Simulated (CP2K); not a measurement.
# Cu (Fm-3m) in CP2K: notebook

The runs below take Cu through single point, equation of state, with LDA.

All numbers are computed with CP2K 2026.2; they aren't measurements. Logs are shortened: lines on timing, memory, paths and dates and some standing lists are left out, and cuts for length are marked.

### Step 1. The crystal as given

Symmetry: Fm-3m, No. 225, cubic system. Conventional cell: a = 3.615 Å, b = 3.615 Å, c = 3.615 Å, α = 90.00°, β = 90.00°, γ = 90.00°. Around Cu (site symmetry m-3m) lie 12 Cu at 2.56 Å.

### Step 2. Single point, LDA, 11.81 Å³/atom

Contents of cu_eos.inp:

```
&GLOBAL
  PROJECT cu_eos
  RUN_TYPE ENERGY_FORCE
  PRINT_LEVEL LOW
&END GLOBAL
&FORCE_EVAL
  METHOD QS
  STRESS_TENSOR ANALYTICAL
  &DFT
    BASIS_SET_FILE_NAME BASIS_MOLOPT_UZH
    POTENTIAL_FILE_NAME GTH_POTENTIALS
    &MGRID
      CUTOFF 450
      REL_CUTOFF 60
      NGRIDS 5
    &END MGRID
    &QS
      METHOD GPW
      EPS_DEFAULT 1.0E-9
    &END QS
    &KPOINTS
      SCHEME MONKHORST-PACK 13 13 13
      GAMMA_CENTERED T
      SYMMETRY T
      SYMMETRY_BACKEND SPGLIB
    &END KPOINTS
    &SCF
      SCF_GUESS ATOMIC
      EPS_SCF 1.0E-6
      MAX_SCF 100
      ADDED_MOS 11
      CHOLESKY OFF
      EPS_EIGVAL 1.0E-7
      &DIAGONALIZATION ON
        ALGORITHM STANDARD
      &END DIAGONALIZATION
      &MIXING ON
        METHOD BROYDEN_MIXING
        ALPHA 0.4
        BETA 1.5
        NBUFFER 8
      &END MIXING
      &SMEAR ON
        METHOD FERMI_DIRAC
        ELECTRONIC_TEMPERATURE [K] 580.226
      &END SMEAR
    &END SCF
    &XC
      &XC_FUNCTIONAL
        &LDA_X
        &END LDA_X
        &LDA_C_PW
        &END LDA_C_PW
      &END XC_FUNCTIONAL
    &END XC
    &PRINT
      &KPOINTS ON
      &END KPOINTS
      &MULLIKEN ON
      &END MULLIKEN
      &MO ON
        ENERGIES T
        OCCUPATION_NUMBERS T
        &EACH
          QS_SCF 0
        &END EACH
        ADD_LAST NUMERIC
      &END MO
    &END PRINT
  &END DFT
  &SUBSYS
    &CELL
      A 2.5561910140 0.0000000000 0.0000000000
      B 1.2780955070 2.2137263550 0.0000000000
      C 1.2780955070 0.7379087850 2.0871212231
      PERIODIC XYZ
    &END CELL
    &COORD
      SCALED
      Cu  0.0000000000 0.0000000000 0.0000000000
    &END COORD
    &KIND Cu
      BASIS_SET TZVP-MOLOPT-PBE-GTH-q11
      POTENTIAL GTH-PADE-q11
    &END KIND
    &PRINT
      &ATOMIC_COORDINATES ON
      &END ATOMIC_COORDINATES
      &CELL ON
      &END CELL
    &END PRINT
  &END SUBSYS
  &PRINT
    &FORCES ON
    &END FORCES
    &STRESS_TENSOR ON
    &END STRESS_TENSOR
  &END PRINT
&END FORCE_EVAL
```

Potentials or basis: GTH_POTENTIALS Cu GTH-PADE-q11; TZVP-MOLOPT-PBE-GTH basis.

The run is started by

```bash
OMP_NUM_THREADS=1 cp2k.psmp -i cu_eos.inp -o cu_eos.out
```

cu_eos.out:

```text

 CP2K| version string:                                       CP2K version 2026.2
 CP2K| Input file name                                                cu_eos.inp

 GLOBAL| Force Environment number                                              1
 GLOBAL| Basis set file name                                    BASIS_MOLOPT_UZH
 GLOBAL| Potential file name                                      GTH_POTENTIALS
 GLOBAL| MM Potential file name                                     MM_POTENTIAL
 GLOBAL| Coordinate file name                                      __STD_INPUT__
 GLOBAL| Method name                                                        CP2K
 GLOBAL| Project name                                                     cu_eos
 GLOBAL| Run type                                                   ENERGY_FORCE
 GLOBAL| FFT library                                                       FFTW3
 GLOBAL| Diagonalization library                                       ScaLAPACK
 GLOBAL| Cholesky decomposition library                                ScaLAPACK
 GLOBAL| DGEMM library                                                      BLAS
 GLOBAL| Direct generalized diagonalization requested                          F
 GLOBAL| Matrix multiplication library                                 ScaLAPACK
 GLOBAL| Global print level                                                  LOW
 GLOBAL| Total number of message passing processes                             1
 GLOBAL| Number of threads for this process                                    1
 GLOBAL| CPU model name                                                  UNKNOWN

 CELL| Volume [angstrom^3]:                                            11.810408
 CELL| Vector a [angstrom]:       2.556     0.000     0.000   |a| =     2.556191
 CELL| Vector b [angstrom]:       1.278     2.214     0.000   |b| =     2.556191
 CELL| Vector c [angstrom]:       1.278     0.738     2.087   |c| =     2.556191
 CELL| Angle (b,c), alpha [degree]:                                    60.000000
 CELL| Angle (a,c), beta  [degree]:                                    60.000000
 CELL| Angle (a,b), gamma [degree]:                                    60.000000
 CELL| Numerically orthorhombic:                                              NO
 CELL| Periodicity                                                           XYZ

 CELL_REF| Volume [angstrom^3]:                                        11.810408
 CELL_REF| Vector a [angstrom     2.556     0.000     0.000   |a| =     2.556191
 CELL_REF| Vector b [angstrom     1.278     2.214     0.000   |b| =     2.556191
 CELL_REF| Vector c [angstrom     1.278     0.738     2.087   |c| =     2.556191
 CELL_REF| Angle (b,c), alpha [degree]:                                60.000000
 CELL_REF| Angle (a,c), beta  [degree]:                                60.000000
 CELL_REF| Angle (a,b), gamma [degree]:                                60.000000
 CELL_REF| Numerically orthorhombic:                                          NO
 CELL_REF| Periodicity                                                       XYZ
[... 9 lines left out ...]
 TOTAL NUMBERS AND MAXIMUM NUMBERS

  Total number of            - Atomic kinds:                                   1
                             - Atoms:                                          1
                             - Shell sets:                                     1
                             - Shells:                                        10
                             - Primitive Cartesian functions:                  6
                             - Cartesian basis functions:                     40
                             - Spherical basis functions:                     34

  Maximum angular momentum of the orbital basis functions:                     3

 MODULE QUICKSTEP: ATOMIC COORDINATES IN ANGSTROM

   Atom Kind Element         X             Y             Z       Z(eff)     Mass
      1    1 Cu   29      0.000000      0.000000      0.000000  11.0000  63.5460

 SCF PARAMETERS         Density guess:                                    ATOMIC
                        --------------------------------------------------------
                        max_scf:                                             100
[... 7 lines left out ...]
                        --------------------------------------------------------
                        level_shift [a.u.]:                             0.000000
                        added MOs                                        11    0
                        --------------------------------------------------------
                        Mixing method:                            BROYDEN_MIXING
[... 11 lines left out ...]
 *******************************************************************************
 BRILLOUIN| K-point scheme                                        Monkhorst-Pack
[... 39 lines left out ...]
     6 Broy./Diag. 0.40E+00   17.5     0.00035428       -48.0946540617 -1.31E-02
     7 Broy./Diag. 0.40E+00   17.7     0.00021549       -48.0897483117  4.91E-03
     8 Broy./Diag. 0.40E+00   17.5     0.00006757       -48.0884452099  1.30E-03
     9 Broy./Diag. 0.40E+00   17.4     0.00001233       -48.0893414283 -8.96E-04
    10 Broy./Diag. 0.40E+00   17.5     0.00000771       -48.0894152488 -7.38E-05
    11 Broy./Diag. 0.40E+00   17.5     0.00000029       -48.0893733978  4.19E-05

  *** SCF run converged in    11 steps ***

  Electronic density on regular grids:        -10.9999998299        0.0000001701
  Core density on regular grids:               10.9999999876       -0.0000000124
  Total charge density on r-space grids:        0.0000001576
  Total charge density g-space grids:           0.0000001576

  Overlap energy of the core charge distribution:               0.00000001741095
  Self energy of the core charge distribution:                -64.40277321630049
  Core Hamiltonian energy:                                     21.56750526000023
  Hartree energy:                                               2.31892128650549
  Exchange-correlation energy:                                 -7.57293073756682
  Electronic entropic energy:                                  -0.00009600784397
  Fermi energy:                                                 0.22245548777374

  Total energy:                                               -48.08937339780276
  Total energy (extrapolated to T->0):                        -48.08932539388077

 MO| EIGENVALUES AND OCCUPATION NUMBERS FOR K POINT 1
 MO|
 MO|  Index      Eigenvalue [a.u.]        Eigenvalue [eV]             Occupation
 MO|      1               0.024929               0.678342               2.000000
 MO|      2               0.099872               2.717660               2.000000
 MO|      3               0.099874               2.717699               2.000000
 MO|      4               0.152487               4.149395               2.000000
 MO|      5               0.152490               4.149474               2.000000
 MO|      6               0.169156               4.602969               2.000000
[... 9 lines left out ...]
 MO|     16               1.952932              53.141969               0.000000
 MO|     17               2.145226              58.374572               0.000000
 MO| Sum:                                                              12.000000
 MO| E(Fermi):            0.222455 a.u.          6.053322 eV

 MO| EIGENVALUES AND OCCUPATION NUMBERS FOR K POINT 2
 MO|
 MO|  Index      Eigenvalue [a.u.]        Eigenvalue [eV]             Occupation
 MO|      1               0.027184               0.739717               2.000000
 MO|      2               0.097510               2.653371               2.000000
 MO|      3               0.103035               2.803722               2.000000
 MO|      4               0.124676               3.392594               2.000000
 MO|      5               0.153025               4.164014               2.000000
 MO|      6               0.184941               5.032510               2.000000
[... 267 lines left out ...]
 MO| EIGENVALUES AND OCCUPATION NUMBERS FOR K POINT 14
 MO|
 MO|  Index      Eigenvalue [a.u.]        Eigenvalue [eV]             Occupation
 MO|      1               0.023742               0.646040               2.000000
 MO|      2               0.098936               2.692198               2.000000
 MO|      3               0.103119               2.806015               2.000000
 MO|      4               0.119891               3.262404               2.000000
 MO|      5               0.146746               3.993166               2.000000
 MO|      6               0.175416               4.773306               2.000000
[... 9 lines left out ...]
 MO|     16               1.937085              52.710756               0.000000
 MO|     17               2.170243              59.055328               0.000000
 MO| Sum:                                                              12.000000
 MO| E(Fermi):            0.222455 a.u.          6.053322 eV

 [... the levels of further k-points ...]

 !-----------------------------------------------------------------------------!
                     Mulliken Population Analysis

 #  Atom  Element  Kind  Atomic population                           Net charge
       1     Cu       1         11.000000                              0.000000
 # Total charge                             11.000000                  0.000000

 !-----------------------------------------------------------------------------!

 ENERGY| Total FORCE_EVAL ( QS ) energy [hartree]            -48.089370722172731

 FORCES| Atomic forces [hartree/bohr]
 FORCES|   Atom     x               y               z               |f|
 FORCES|      1 -4.50423246E-15 -5.22103793E-15 -7.14903111E-15   9.93257233E-15
 FORCES| Sum    -4.50423246E-15 -5.22103793E-15 -7.14903111E-15
 FORCES| Total atomic force                                       9.93257233E-15

 STRESS| Analytical stress tensor [bar]
 STRESS|                        x                   y                   z
 STRESS|      x       -1.01393429531E+05   8.41876231632E-01  -8.76708593150E-01
 STRESS|      y        8.41876231632E-01  -1.01382727621E+05   3.43194544102E+00
 STRESS|      z       -8.76708593150E-01   3.43194544102E+00  -1.01380981680E+05
 STRESS| 1/3 Trace                                            -1.01385712944E+05
 STRESS| Determinant                                          -1.04215010332E+15

 STRESS| Eigenvectors and eigenvalues of the analytical stress tensor [bar]
 STRESS|                        1                   2                   3
 STRESS| Eigenvalues  -1.01393607705E+05  -1.01385219772E+05  -1.01378311355E+05
 STRESS|      x           0.989379739380      0.144877340101     -0.011759576069
 STRESS|      y          -0.107437676326      0.783390686804      0.612173323116
 STRESS|      z           0.097902385108     -0.604408461352      0.790636158316
```

It took 3.9 min on 1 thread of Arm Neoverse V2, shared host; peak memory 0.35 GiB.

Results:

```
Free energy            : -1308.5783 eV
Pressure               : -10.1 GPa
Band gap on the k mesh : none (metal or under the smearing width)
```

Caveat: the basis of atomic orbitals isn't converged, which shifts pressures, moduli and gaps.

### Step 3. Single point, LDA, 11.57 Å³/atom (volume scaled by 0.98)

Changes to cu_eos.inp since step 2:

```diff
@@ -11,2 +11,3 @@
     POTENTIAL_FILE_NAME GTH_POTENTIALS
+    WFN_RESTART_FILE_NAME previous-RESTART.kp
     &MGRID
@@ -27,3 +28,3 @@
     &SCF
-      SCF_GUESS ATOMIC
+      SCF_GUESS RESTART
       EPS_SCF 1.0E-6
@@ -72,5 +73,5 @@
     &CELL
-      A 2.5561910140 0.0000000000 0.0000000000
-      B 1.2780955070 2.2137263550 0.0000000000
-      C 1.2780955070 0.7379087850 2.0871212231
+      A 2.5390348527 0.0000000000 0.0000000000
+      B 1.2695174263 2.1988686835 0.0000000000
+      C 1.2695174263 0.7329562278 2.0731132760
       PERIODIC XYZ
```

Potentials or basis: GTH_POTENTIALS Cu GTH-PADE-q11; TZVP-MOLOPT-PBE-GTH basis.

The run is started by

```bash
OMP_NUM_THREADS=1 cp2k.psmp -i cu_eos.inp -o cu_eos.out
```

It took 2.8 min on 1 thread of Arm Neoverse V2, shared host; peak memory 0.35 GiB.

Results (log left out):

```
Free energy            : -1308.5912 eV
Pressure               : -7.3 GPa
Band gap on the k mesh : none (metal or under the smearing width)
```

Caveat: the basis of atomic orbitals isn't converged, which shifts pressures, moduli and gaps.

### Step 4. Single point, LDA, 12.05 Å³/atom (volume scaled by 1.02)

Changes to cu_eos.inp since step 3:

```diff
@@ -73,5 +73,5 @@
     &CELL
-      A 2.5390348527 0.0000000000 0.0000000000
-      B 1.2695174263 2.1988686835 0.0000000000
-      C 1.2695174263 0.7329562278 2.0731132760
+      A 2.5731199247 0.0000000000 0.0000000000
+      B 1.2865599623 2.2283872217 0.0000000000
+      C 1.2865599623 0.7427957406 2.1009436208
       PERIODIC XYZ
```

The run is started by

```bash
OMP_NUM_THREADS=1 cp2k.psmp -i cu_eos.inp -o cu_eos.out
```

Wall time 2.5 min (1 thread of Arm Neoverse V2, shared host); peak memory 0.33 GiB.

The run converged. Its results:

```yaml
Free_energy: -1308.5615 eV
Pressure: -12.6 GPa
Band_gap_on_the_k_mesh: none (metal or under the smearing width)
```

Caveat: the basis of atomic orbitals isn't converged, which shifts pressures, moduli and gaps.

### Step 5. Single point, LDA, 11.34 Å³/atom (volume scaled by 0.96)

Changes to cu_eos.inp since step 4:

```diff
@@ -73,5 +73,5 @@
     &CELL
-      A 2.5731199247 0.0000000000 0.0000000000
-      B 1.2865599623 2.2283872217 0.0000000000
-      C 1.2865599623 0.7427957406 2.1009436208
+      A 2.5216436572 0.0000000000 0.0000000000
+      B 1.2608218286 2.1838074664 0.0000000000
+      C 1.2608218286 0.7279358221 2.0589134244
       PERIODIC XYZ
```

The run is started by

```bash
OMP_NUM_THREADS=1 cp2k.psmp -i cu_eos.inp -o cu_eos.out
```

Run time: 3.1 min. Hardware: 1 thread of Arm Neoverse V2, shared host; peak memory 0.34 GiB.

Results (log left out):

```yaml
Free_energy: -1308.5997 eV
Pressure: -4.1 GPa
Band_gap_on_the_k_mesh: none (metal or under the smearing width)
```

Caveat: the basis of atomic orbitals isn't converged, which shifts pressures, moduli and gaps.

### Step 6. Single point, LDA, 12.28 Å³/atom (volume scaled by 1.04)

Changes to cu_eos.inp since step 5:

```diff
@@ -73,5 +73,5 @@
     &CELL
-      A 2.5216436572 0.0000000000 0.0000000000
-      B 1.2608218286 2.1838074664 0.0000000000
-      C 1.2608218286 0.7279358221 2.0589134244
+      A 2.5898289638 0.0000000000 0.0000000000
+      B 1.2949144819 2.2428576741 0.0000000000
+      C 1.2949144819 0.7476192247 2.1145864941
       PERIODIC XYZ
```

Potentials or basis: GTH_POTENTIALS Cu GTH-PADE-q11; TZVP-MOLOPT-PBE-GTH basis.

The run is started by

```bash
OMP_NUM_THREADS=1 cp2k.psmp -i cu_eos.inp -o cu_eos.out
```

It took 2.4 min on 1 thread of Arm Neoverse V2, shared host; peak memory 0.33 GiB.

It converged, with:

```yaml
Free_energy: -1308.5413 eV
Pressure: -14.8 GPa
Band_gap_on_the_k_mesh: none (metal or under the smearing width)
```

Caveat: the basis of atomic orbitals isn't converged, which shifts pressures, moduli and gaps.

### Step 7. Single point, LDA, 11.10 Å³/atom (volume scaled by 0.94)

Changes to cu_eos.inp since step 6:

```diff
@@ -73,5 +73,5 @@
     &CELL
-      A 2.5898289638 0.0000000000 0.0000000000
-      B 1.2949144819 2.2428576741 0.0000000000
-      C 1.2949144819 0.7476192247 2.1145864941
+      A 2.5040092085 0.0000000000 0.0000000000
+      B 1.2520046043 2.1685355859 0.0000000000
+      C 1.2520046043 0.7228451953 2.0445149574
       PERIODIC XYZ
```

The run is started by

```bash
OMP_NUM_THREADS=1 cp2k.psmp -i cu_eos.inp -o cu_eos.out
```

Wall time 2.8 min (1 thread of Arm Neoverse V2, shared host); peak memory 0.35 GiB.

Results (log left out):

```
Free energy            : -1308.6030 eV
Pressure               : -0.5 GPa
Band gap on the k mesh : none (metal or under the smearing width)
```

Caveat: the basis of atomic orbitals isn't converged, which shifts pressures, moduli and gaps.

### Step 8. Single point, LDA, 12.52 Å³/atom (volume scaled by 1.06)

Changes to cu_eos.inp since step 7:

```diff
@@ -73,5 +73,5 @@
     &CELL
-      A 2.5040092085 0.0000000000 0.0000000000
-      B 1.2520046043 2.1685355859 0.0000000000
-      C 1.2520046043 0.7228451953 2.0445149574
+      A 2.6063251344 0.0000000000 0.0000000000
+      B 1.3031625672 2.2571437769 0.0000000000
+      C 1.3031625672 0.7523812590 2.1280555610
       PERIODIC XYZ
```

The run is started by

```bash
OMP_NUM_THREADS=1 cp2k.psmp -i cu_eos.inp -o cu_eos.out
```

Wall time 2.6 min (1 thread of Arm Neoverse V2, shared host); peak memory 0.32 GiB.

The run converged. Its results:

```yaml
Free_energy: -1308.5181 eV
Pressure: -16.7 GPa
Band_gap_on_the_k_mesh: none (metal or under the smearing width)
```

Caveat: the basis of atomic orbitals isn't converged, which shifts pressures, moduli and gaps.

### Step 9. Equation of state, LDA

Potentials or basis: GTH_POTENTIALS Cu GTH-PADE-q11; TZVP-MOLOPT-PBE-GTH basis.

No new run: the results of the series are fitted here.

Results:

```yaml
Equilibrium_volume: "11.08 Å³/atom (rough: see the caveat)"
Bulk_modulus: 186 GPa (rough)
```

Energy against volume, from the lowest point:
| volume (Å³/atom) | energy (meV/atom) |
| --- | --- |
| 11.102 | 0.00 |
| 11.338 | 3.35 |
| 11.574 | 11.83 |
| 11.810 | 24.71 |
| 12.047 | 41.51 |
| 12.283 | 61.72 |
| 12.519 | 84.93 |

Caveat: the minimum lies near or beyond the end of the volumes run; the basis of atomic orbitals isn't converged, which shifts pressures, moduli and gaps.
